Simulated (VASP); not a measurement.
A run of VASP 6.6.1:

INCAR

```
ALGO = Normal ; EDIFF = 1E-7
ENCUT = 550 ; GGA = RP
ISIF = 2 ; ISMEAR = 0
LASPH = T ; LCHARG = F
LREAL = F ; LWAVE = F
NBANDS = 12 ; NELM = 60
PREC = Accurate ; SIGMA = 0.05
```

The input KPOINTS:

```
k-points
0
Gamma
  7 7 7
```

The input POSCAR:

```
CsH
1.0
    3.8184085400      0.0000000000      0.0000000000
    0.0000000000      3.8184085400      0.0000000000
    0.0000000000      0.0000000000      3.8184085400
Cs H
1 1
Direct
    0.0000000000      0.0000000000      0.0000000000
    0.5000000000      0.5000000000      0.5000000000
```

Potentials or basis: VASP PAW PBE potentials, release 64 (Cs_sv_GW, H_GW).

Run with:

```sh
$ cat potpaw_PBE.64/Cs_sv_GW/POTCAR potpaw_PBE.64/H_GW/POTCAR > POTCAR
$ mpirun -np 1 vasp_std > vasp.out
```

Hardware: 1 thread of Intel(R) Xeon(R) 6975P-C (Granite Rapids) (shared host).

Task: How long does it take, and how much memory?

Result: It took 13 s on 1 thread of Intel(R) Xeon(R) 6975P-C (Granite Rapids), with other jobs on the host, peak memory 0.18 GiB. Counts: scf iterations 15, k points 20.
